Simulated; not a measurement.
## FeSi2 (Linzhiite): equation of state with PBEsol

Crystal: FeSi2 (Linzhiite).

```
Fe Si
1.0
     2.68400    0.00000    0.00000
     0.00000    2.68400    0.00000
     0.00000    0.00000    5.12800
Fe Si
1 2
Direct
  0.00000 0.00000 0.00000
  0.50000 0.50000 0.73000
  0.50000 0.50000 0.27000
```

```
Program             : unnamed code
Task                : equation of state
Functional          : PBEsol
Potentials or basis : all-electron LAPW, scalar-relativistic
Basis error allowed : 0.001 eV/atom
k mesh              : 10 × 10 × 5
Occupations         : fermi-dirac, width 0.05 eV
Spin                : collinear spin, ferromagnetic start
Starting moments    : [3.0, 0.0, 0.0] μB
```

```
Equilibrium volume                        : 12.22 Å³/atom
Bulk modulus at fixed shape and positions : 204 GPa
Pressure derivative of the bulk modulus   : 4.7
```

Energy against volume, from the lowest point:
```csv
volume (Å³/atom),energy (meV/atom)
11.575,23.21
11.821,8.19
12.068,0.71
12.314,0.00
12.560,5.36
12.806,16.13
13.053,31.64
```

All runs of the series together: 2 min on 4 threads of Arm Neoverse V1 (shared host).

Caveat: the cell was scaled at fixed shape and fractional positions, which overstates the stiffness of a crystal with free parameters, most of all of layers and chains; the starting moments weren't kept.
